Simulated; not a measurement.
# CrN (F-43m): further runs

The runs below take CrN through relaxation of cell and atoms, with PBEsol, PBEsol+D3(BJ), PBEsol+D3(BJ)-ATM, PBEsol+D4.

Everything below comes from runs of the program. Logs are shortened: lines on timing, memory, paths and dates and some standing lists are left out, and cuts for length are marked.

### 1 The crystal as given

The structure is cubic, space group F-43m (No. 216). The conventional cell has a = 4.400 Å, b = 4.400 Å, c = 4.400 Å, α = 90.00°, β = 90.00°, γ = 90.00°. Cr (site symmetry -43m) is surrounded by 4 N at 1.91 Å. N (site symmetry -43m) has 4 Cr at 1.91 Å as nearest neighbours.

The cell comes from a database or a generator and needn't be the stable form of this composition.

### 2 Relaxation of cell and atoms, PBEsol, collinear spin, ferromagnetic start

input.yaml reads:

```yaml
crystal:
  lattice:
    - [0.0, 2.19985822, 2.19985822]
    - [2.19985822, 0.0, 2.19985822]
    - [2.19985822, 2.19985822, 0.0]
  atoms:
    - { symbol: Cr, position: [0.75, 0.75, 0.75], spin: 3.0 }
    - { symbol: "N", position: [0.0, 0.0, 0.0] }
hamiltonian:
  xc: pbesol
  pseudopotentials: { kind: paw }
magnetization:
  spin_polarized: true
kpoints:
  mp_grid: { grid: [10, 10, 10] }
scf:
  occupations: { method: fermi_dirac, width: 0.05 }
output:
  forces: true
  stress: true
  eigenvalues: true
relax:
  f_tol: 0.01
  max_steps: 40
  cell: { stress_tol: 0.05 }
```

Potentials or basis: built-in PAW.

On the command line:

```
$ dft run input.yaml --threads 2 --pin off --max-ram 5632MiB --backend cpu --events-out ev --progress --plain --runs-dir out
```

The log of the run:

```text
Warning: RAYON_NUM_THREADS=2 ignored (pool sized by the plan → 2); use --threads N
Engine: dft, x86_64-unknown-linux-gnu
Pseudopotentials: kind: paw
Pseudopotential: Cr, paw, valence charge 14, recommended cutoff 420 eV (normal), Cr.paw
Pseudopotential: N, paw, valence charge 5, recommended cutoff 420 eV (normal), N.paw
Functional definition: PBEsol
  exchange = pbesol_x
  correlation = pbesol_c
Crystal: 2 atoms, lattice volume = 21.292 Å³
Basis set: ecut = 420 eV, 411 PW (Γ), exchange–correlation on 48×48×48 points (8 copies of the dense FFT grid, shifted against one another)
Bands: 15, of which v1, the nominal top of the filled ones, is band 10 counted from 1 (9 counted from 0)
Symmetry: 24 space group operations
Space group: F-43m (ITA 216), of the structure as read, at distance tolerance 2.8e-5 Å
Magnetic group: BNS 216.74 (UNI 1576), of the structure as read, at distance tolerance 2.8e-5 Å
k-points: 47 of 1000 (time reversal used)
Non-local potential: Cr, projectors of the file, l = 0: 3, l = 1: 2, l = 2: 3, l = 3: 1
Non-local potential: N, projectors of the file, l = 0: 2, l = 1: 2, l = 2: 1
PAW form: soft (Blöchl's): semilocal exchange-correlation on the pseudo side does not see the compensation charge
PAW frozen core: Cr, regenerated for the run's functional, and the local potential with it (the file was generated under x = pbe(κ = 0.804, μ = 0.2195149727645171), c = pbe(β = 0.06672455060314922))
PAW frozen core: N, regenerated for the run's functional, and the local potential with it (the file was generated under x = pbe(κ = 0.804, μ = 0.2195149727645171), c = pbe(β = 0.06672455060314922))
PAW one-centre angular grid: Cr, 590 points (default); XC on 64 Gauss nodes
PAW one-centre angular grid: N, 110 points (default); XC on 64 Gauss nodes
Initial density: superposition of atomic densities (chi_scale 0.1, normalization cell, long waves kept (reshape's long-wave potential 0.00 eV rms))
Starting moments: Σ|m| = 3 μB on 1 of 2 sites
Initial wavefunctions: pseudopotential atomic-orbital guess
Functional: x = pbesol(κ = 0.804, μ = 0.12345679012345678), c = pbesol(β = 0.046)
SCF iter   1: F=—  HF=-3730.083047 eV  |F-HF|=—  |Δ(HF+E_count)|=         —  Δρ=9.08e-2 (↑9.08e-2 ↓6.76e-2)  dr2=4.84e0  dr2_m=2.16e-1  M=2.286 μB ∫|m|=2.437 μB  β_m=0.30  ethr=3.10e-3  ⟨swp⟩=3.6  Hψ=6130  notcnv=0
Mixer restart at iter 1: flushing history
preconditioner: auto → none  [insulator: Δε(μ)=0.118 eV  Ē_g=11.635 eV  σ=0.050 eV  W_gap=0.52  n_scr=8 (ndim 8)  ℏωp=26.7 eV  f_vac=0.000  D(μ)=0.60/eV (n_scr^D=0)  ε∞_Penn≈6.3]
SCF iter   2: F=—  HF=-3728.716325 eV  |F-HF|=—  |Δ(HF+E_count)|=    1.37e0  Δρ=3.42e-2 (↑3.42e-2 ↓2.69e-2)  dr2=1.90e-1  dr2_m=7.79e-2  M=2.225 μB ∫|m|=2.468 μB  β_m=0.29  ethr=3.10e-3  ⟨swp⟩=2.2  Hψ=3455  notcnv=0  defer=78
SCF iter   3: F=—  HF=-3728.827865 eV  |F-HF|=—  |Δ(HF+E_count)|=         —  Δρ=3.49e-2 (↑3.49e-2 ↓2.96e-2)  dr2=5.60e-2  dr2_m=1.69e-1  M=1.950 μB ∫|m|=2.134 μB  β_m=0.29  ethr=9.97e-4  ⟨swp⟩=2.3  Hψ=2495  notcnv=0  defer=75
Mixer restart at iter 3: flushing history
SCF iter   4: F=—  HF=-3728.776216 eV  |F-HF|=—  |Δ(HF+E_count)|=   5.16e-2  Δρ=2.37e-2 (↑2.37e-2 ↓2.18e-2)  dr2=2.49e-2  dr2_m=8.45e-2  M=1.940 μB ∫|m|=2.131 μB  β_m=0.62  ethr=2.94e-4  ⟨swp⟩=1.9  Hψ=1697  notcnv=0  defer=74
SCF iter   5: F=—  HF=-3728.753920 eV  |F-HF|=—  |Δ(HF+E_count)|=         —  Δρ=8.90e-3 (↑8.90e-3 ↓2.93e-3)  dr2=1.56e-2  dr2_m=4.05e-3  M=1.872 μB ∫|m|=2.075 μB  β_m=0.62  ethr=1.31e-4  ⟨swp⟩=2.0  Hψ=2746  notcnv=0  defer=74
Mixer restart at iter 5: flushing history
SCF iter   6: F=—  HF=-3728.753898 eV  |F-HF|=—  |Δ(HF+E_count)|=   2.24e-5  Δρ=6.20e-3 (↑6.20e-3 ↓3.81e-3)  dr2=1.85e-2  dr2_m=3.56e-4  M=1.890 μB ∫|m|=2.102 μB  β_m=0.48  ethr=8.22e-5  ⟨swp⟩=2.0  Hψ=3052  notcnv=0  defer=74
SCF iter   7: F=—  HF=-3728.750559 eV  |F-HF|=—  |Δ(HF+E_count)|=   3.34e-3  Δρ=1.44e-3 (↑1.44e-3 ↓1.14e-3)  dr2=2.82e-5  dr2_m=3.15e-4  M=1.877 μB ∫|m|=2.083 μB  β_m=0.74  ethr=8.22e-5  ⟨swp⟩=2.8  Hψ=2843  notcnv=0  defer=66
SCF iter   8: F=—  HF=-3728.750723 eV  |F-HF|=—  |Δ(HF+E_count)|=   1.64e-4  Δρ=1.90e-4 (↑1.90e-4 ↓8.33e-5)  dr2=2.73e-6  dr2_m=3.58e-6  M=1.871 μB ∫|m|=2.077 μB  β_m=0.87  ethr=1.48e-7  ⟨swp⟩=2.0  Hψ=2303  notcnv=0  defer=66
SCF iter   9: F=—  HF=-3728.750750 eV  |F-HF|=—  |Δ(HF+E_count)|=   2.66e-5  Δρ=3.35e-5 (↑3.35e-5 ↓1.49e-5)  dr2=2.07e-7  dr2_m=7.26e-8  M=1.871 μB ∫|m|=2.076 μB  β_m=0.93  ethr=1.44e-8  ⟨swp⟩=2.2  Hψ=1798  notcnv=0  defer=66
SCF iter  10: F=—  HF=-3728.750750 eV  |F-HF|=—  |Δ(HF+E_count)|=   2.04e-8  Δρ=1.16e-5 (↑1.16e-5 ↓5.80e-6)  dr2=4.46e-8  dr2_m=2.06e-9  M=1.871 μB ∫|m|=2.076 μB  β_m=0.76  ethr=1.09e-9  ⟨swp⟩=2.0  Hψ=2294  notcnv=0  defer=66
SCF iter  11: F=-3728.750750 eV  HF=-3728.750750 eV  |F-HF|=3.75e-9  |Δ(HF+E_count)|=   1.86e-8  Δρ=2.82e-6 (↑1.89e-6 ↓2.82e-6)  dr2=4.19e-9  dr2_m=1.84e-10  M=1.871 μB ∫|m|=2.076 μB  ethr=2.35e-10  ⟨swp⟩=4.8  Hψ=5079  notcnv=0
SCF 1 converged in 11 iterations: F = -3728.750750 eV  dr2 = 4.19e-9
[... 72 lines left out ...]
preconditioner: auto → none  [metal: Δε(μ)=0.014 eV  Ē_g=11.005 eV  σ=0.050 eV  W_gap=0.07  n_scr=0 (ndim 8)  ℏωp=27.3 eV  f_vac=0.000  D(μ)=1.66/eV (n_scr^D=14)]
SCF iter   2: F=—  HF=-3728.781147 eV  |F-HF|=—  |Δ(HF+E_count)|=   1.73e-8  Δρ=3.78e-6 (↑3.78e-6 ↓3.59e-6)  dr2=7.53e-9  dr2_m=1.57e-10  M=1.689 μB ∫|m|=1.873 μB  β_m=0.40  ethr=8.51e-11  ⟨swp⟩=2.0  Hψ=1859  notcnv=0
SCF iter   3: F=—  HF=-3728.781147 eV  |F-HF|=—  |Δ(HF+E_count)|=   5.66e-9  Δρ=1.80e-6 (↑1.68e-6 ↓1.80e-6)  dr2=7.58e-10  dr2_m=1.25e-10  M=1.689 μB ∫|m|=1.873 μB  β_m=0.63  ethr=3.97e-11  ⟨swp⟩=2.0  Hψ=1781  notcnv=0
SCF iter   4: F=—  HF=-3728.781147 eV  |F-HF|=—  |Δ(HF+E_count)|=   5.08e-9  Δρ=1.23e-6 (↑6.00e-7 ↓1.23e-6)  dr2=4.06e-10  dr2_m=8.03e-11  M=1.689 μB ∫|m|=1.873 μB  β_m=0.81  ethr=3.99e-12  ⟨swp⟩=2.0  Hψ=1926  notcnv=0
SCF iter   5: F=—  HF=-3728.781147 eV  |F-HF|=—  |Δ(HF+E_count)|=   1.79e-9  Δρ=1.53e-6 (↑1.53e-6 ↓8.64e-7)  dr2=1.02e-10  dr2_m=2.48e-10  M=1.689 μB ∫|m|=1.873 μB  β_m=0.88  ethr=2.14e-12  ⟨swp⟩=2.0  Hψ=2323  notcnv=0
SCF iter   6: F=—  HF=-3728.781147 eV  |F-HF|=—  |Δ(HF+E_count)|=    0.00e0  Δρ=4.04e-7 (↑3.63e-7 ↓4.04e-7)  dr2=1.16e-10  dr2_m=1.05e-12  M=1.689 μB ∫|m|=1.873 μB  β_m=0.90  ethr=1.00e-12  ⟨swp⟩=2.2  Hψ=2142  notcnv=0
SCF iter   7: F=—  HF=-3728.781147 eV  |F-HF|=—  |Δ(HF+E_count)|=  1.82e-10  Δρ=2.44e-8 (↑2.44e-8 ↓5.47e-9)  dr2=9.85e-14  dr2_m=3.36e-14  M=1.689 μB ∫|m|=1.873 μB  β_m=0.95  ethr=1.00e-12  ⟨swp⟩=2.6  Hψ=2291  notcnv=0
SCF iter   8: F=-3728.781147 eV  HF=-3728.781147 eV  |F-HF|=0.00e0  |Δ(HF+E_count)|=    0.00e0  Δρ=9.86e-9 (↑9.86e-9 ↓8.71e-9)  dr2=7.01e-14  dr2_m=2.57e-16  M=1.689 μB ∫|m|=1.873 μB  ethr=1.00e-12  ⟨swp⟩=2.8  Hψ=4291  notcnv=0
SCF 7 converged in 8 iterations: F = -3728.781147 eV  dr2 = 7.01e-14
relax step   7: F+E_penalty+E_count = -3728.78114660 eV  Δ(F+E_penalty+E_count) = +8.953e-5 eV  max|allowed force component| = 1.018e-16 eV/Å  Δτ_max = 0.0000 Å  P = -0.001 GPa  Ω = 20.277 Å³  stress off target by 1.02e-3 GPa  SCF on the basis re-selected at this cell (its energy is not comparable with the rows above)  (8 SCF iters)
basis re-selected at this cell: Δ(F+E_penalty+E_count) = +8.953e-5 eV, ΔP = -0.002 GPa vs the last step (what re-selecting the basis moved, of the pressure what is left beyond the Pulay correction that the steps carried, after the strain that the cell walked since its last selection, with what the two solves' SCF thresholds leave and, on support functions, any second-order correction that the steps lacked; it is no measure of the basis error at this ecutwfc). This SCF's stress stands 1.02e-3 GPa from its target on what of the cell is left free (relax.cell.stress_tol is 5.00e-2 GPa) and its largest allowed force component is 1.02e-16 eV/Å (relax.f_tol is 1.00e-2 eV/Å): within both
SCF converged after 8 iterations
Magnetization: 1.6891 μB (10.3446 up, 8.6554 down)
Absolute magnetization: 1.8733 μB (∫|ρ↑−ρ↓|, with the PAW one-centre terms)
Spin contamination: 0.0286 ħ² per cell (⟨S²⟩ above its minimum at these occupations)
Per-site moments (μB) at R_I (Å): [(1.4094885537834336, 0.7731785065508994), (-0.07975154203813828, 0.7731785065508994)]
Free energy (F): -3728.781147 eV
Harris-Foulkes:  -3728.781147 eV  (|F-HF|=0.00e0)
Internal energy: -3728.767792 eV  (E = F + TS)
E sigma→0 (E₀):  -3728.774470 eV
Entropy (-TS):   -0.013354 eV (-6.677 meV/atom)
Fermi energy:    14.503798 eV
--- Per-component energies (eV) ---
  E_band       = -195.643064
  E_kinetic    = 473.325714
  E_local      = -1654.915859  (includes V_loc(G=0)·N_el)
  E_nonlocal   = 127.876326
  E_hartree    = 685.058887
  E_xc         = -197.667186
  E_vxc        = -252.992153  (∫ρ·V_xc dr)
  E_paw        = -1290.564676  (= ΣΔE_a)
  E_vpaw       = -259.055311  (= ΣTr[D̂ρ^β])
  E_aug_tail   = 0.000457  (compensation charges beyond the density's cutoff)
  E_ewald      = -1872.069554
  E_core_change = 0.188098  (= ΣΔE_core)
  E_smearing   = -0.013354  (= −TS)
  E_closure    = 0.000000  (closes the sum)
  Σ components = -3728.781147   (vs F -3728.781147, Δ=0.00e0)
--- Forces (eV/Å), atoms counted from 1 ---
  atom   1  Cr     0.00000000    -0.00000000    -0.00000000
  atom   2  N      0.00000000     0.00000000     0.00000000
  max |Σ_I F_I| component: 1.02e-16 eV/Å
--- Stress (GPa, compression-positive) ---
       -0.001021       0.000000      -0.000000
        0.000000      -0.001021       0.000000
       -0.000000       0.000000      -0.001021
  P = ⅓ Tr σ = -0.0010 GPa (-0.010 kbar)
--- Band table (eV; the first three rows and the last of 94) ---
  k-point 0 ↑: bands = ["-58.2234", "-29.6330", "-29.6330", "-29.6330", "-2.3487", "8.5237", "8.5237", "8.5237", "13.1724", "13.1724", "17.2100", "18.8833", "18.8833", "18.8833", "29.8674"]
  k-point 1 ↑: bands = ["-58.2213", "-29.6519", "-29.6357", "-29.6357", "-2.2175", "8.3504", "8.5911", "8.5911", "13.1352", "13.1352", "17.5407", "18.6646", "18.7939", "18.7939", "28.6559"]
  k-point 2 ↑: bands = ["-58.2156", "-29.7010", "-29.6428", "-29.6428", "-1.8685", "7.9961", "8.7533", "8.7533", "13.0981", "13.0981", "17.1926", "18.5020", "18.5020", "19.2516", "26.6271"]
  k-point 46 ↓: bands = ["-56.3872", "-28.0355", "-27.9761", "-27.9398", "-0.4955", "8.0882", "9.7074", "10.5190", "12.8681", "14.8140", "16.2291", "16.6676", "17.9322", "24.2004", "26.5445"]
--- Relaxed structure (5 steps of the walk, 5 accepted, 2 SCFs on fresh bases) ---
  F+E_penalty+E_count = -3728.78114660 eV   max|allowed force component| = 1.018e-16 eV/Å   (the final SCF, on the basis selected at the relaxed cell)
  cell:  # Å, volume = 20.2771 Å³
    - [-1.0381820517024765e-33, 2.1643385158244586, 2.1643385158244586]
    - [2.1643385158244586, 1.3088736909500544e-33, 2.1643385158244586]
    - [2.1643385158244586, 2.1643385158244586, 2.1814561515834243e-33]
  atoms:
    - { symbol: Cr, position: [0.75, 0.75, 0.75] }
    - { symbol: N, position: [3.8484603099568057e-34, -4.432113058386274e-34, -3.501916490576809e-34] }
```

It took 13 s on 2 threads of AMD EPYC 7R43 (Zen 3), shared host; peak memory 0.37 GiB.

What came out:

```yaml
Free_energy: -3728.7811 eV
Relaxed_volume: 10.14 Å³/atom
Relaxed_cell: a = 3.061 Å, b = 3.061 Å, c = 3.061 Å, α = 60.00°, β = 60.00°, γ = 60.00°
Space_group_after_relaxing_to_0.05_Å: F-43m (No. 216)
Energy_gained_by_relaxing: 15.2 meV/atom
Ionic_steps: 7
Pressure_after_relaxing: 0.0 GPa
Band_gap_on_the_k_mesh: none (metal or under the smearing width)
Net_moment: 1.69 μB per cell
Absolute_moment: 1.87 μB per cell
Site_moments: Cr +1.41; N -0.08 μB
```

The path:
| step | energy change (eV) | largest force (eV/Å) | volume (Å³) |
| --- | --- | --- | --- |
| 1 | 0.0000 | 0.0000 | 21.29 |
| 2 | -0.0247 | 0.0000 | 20.77 |
| 3 | -0.0329 | 0.0000 | 20.32 |
| 4 | -0.0329 | 0.0000 | 20.30 |
| 5 | -0.0304 | 0.0000 | 20.30 |
| 6 | -0.0305 | 0.0000 | 20.28 |
| 7 | -0.0304 | 0.0000 | 20.28 |

Final structure:
```cif
data_structure
_symmetry_space_group_name_H-M 'P 1'
_symmetry_Int_Tables_number 1
_cell_length_a 3.0608
_cell_length_b 3.0608
_cell_length_c 3.0608
_cell_angle_alpha 60.000
_cell_angle_beta 60.000
_cell_angle_gamma 60.000
_cell_volume 20.28
loop_
_atom_site_label
_atom_site_type_symbol
_atom_site_fract_x
_atom_site_fract_y
_atom_site_fract_z
_atom_site_occupancy
Cr1 Cr 0.75000 0.75000 0.75000 1
N1 N 0.00000 0.00000 0.00000 1
```

Caveat: the plane-wave basis is chosen anew once the cell has moved, so the energies of steps on either side of that aren't comparable; the pressure holds a Pulay correction of +0.5 GPa for the finite cutoff; a cell with one magnetic atom can't hold antiferromagnetic order, which such compounds often take; the PAW data sets come from PBE, with cores solved anew for the run's functional, which leaves a small shift of forces and pressure.

[end of part 1 of 2]
